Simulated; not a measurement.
How much do the gradients of SiO₂ depend on the method?

Cell: a computed structure from the Materials Project (it need not be an observed phase), taken as it stands.

Space group Ama2 (No. 40); a = 8.2771, b = 8.8087, c = 4.9620 Å.

| site | Wyckoff | site symmetry | x | y | z |
| --- | --- | --- | --- | --- | --- |
| Si | 8c | 1 | 0.9373 | 0.1642 | 0.5045 |
| O5 | 4a | ..2 | 0.0000 | 0.0000 | 0.6034 |
| O6 | 8c | 1 | 0.5433 | 0.7833 | 0.2486 |
| O7 | 4b | m.. | 0.2500 | 0.8438 | 0.4174 |

One atom of each set is listed; the run and its k-mesh use a cell of 12 atoms with edges of 8.28, 5.06, 5.06 Å.

First run. Level of theory: DFT, PBE, plane waves and PAW, scalar-relativistic, 420 eV cutoff, Γ-centred 3×6×6 k-points, Fermi–Dirac smearing 0.02 eV.

| site | V_zz (10²¹ V/m²) | η |
| --- | --- | --- |
| Si | -0.096 | 0.05 |
| O5 | 9.18 | 0.18 |
| O6 | 9.32 | 0.16 |
| O7 | 9.39 | 0.13 |

Second run. The same atoms and settings, except that the functional is r2SCAN and the cutoff is 500 eV.

(1) What does the second run give?

## Answers

(1) 

| site | V_zz | η | change of V_zz |
| --- | --- | --- | --- |
| Si | -0.076 | 0.10 | +0.02 |
| O5 | 9.06 | 0.18 | -0.12 |
| O6 | 9.21 | 0.15 | -0.11 |
| O7 | 9.26 | 0.13 | -0.13 |

The largest change of V_zz is on O7, from 9.39 to 9.26. In per cent, |V_zz| changes by -1 on O (all sites that start above 0.5).

For the first run: At this cell the principal stresses reach 5 GPa in size with PBE, which can matter for small gradients. The largest force is 0.3 eV/Å, so the atoms aren't at the calculated equilibrium and relaxing them would move these values.

Of two timed runs behind this (inputs of 12 atoms), the shorter took 25 s of wall time and the longer 45 s, on one thread of Arm Neoverse V2. Launch command: `dft run input.yaml --threads 1 --pin off --max-ram 2560MiB --backend cpu --events-out ev --progress --plain --runs-dir out`. The hosts were shared, and the program was a development build.
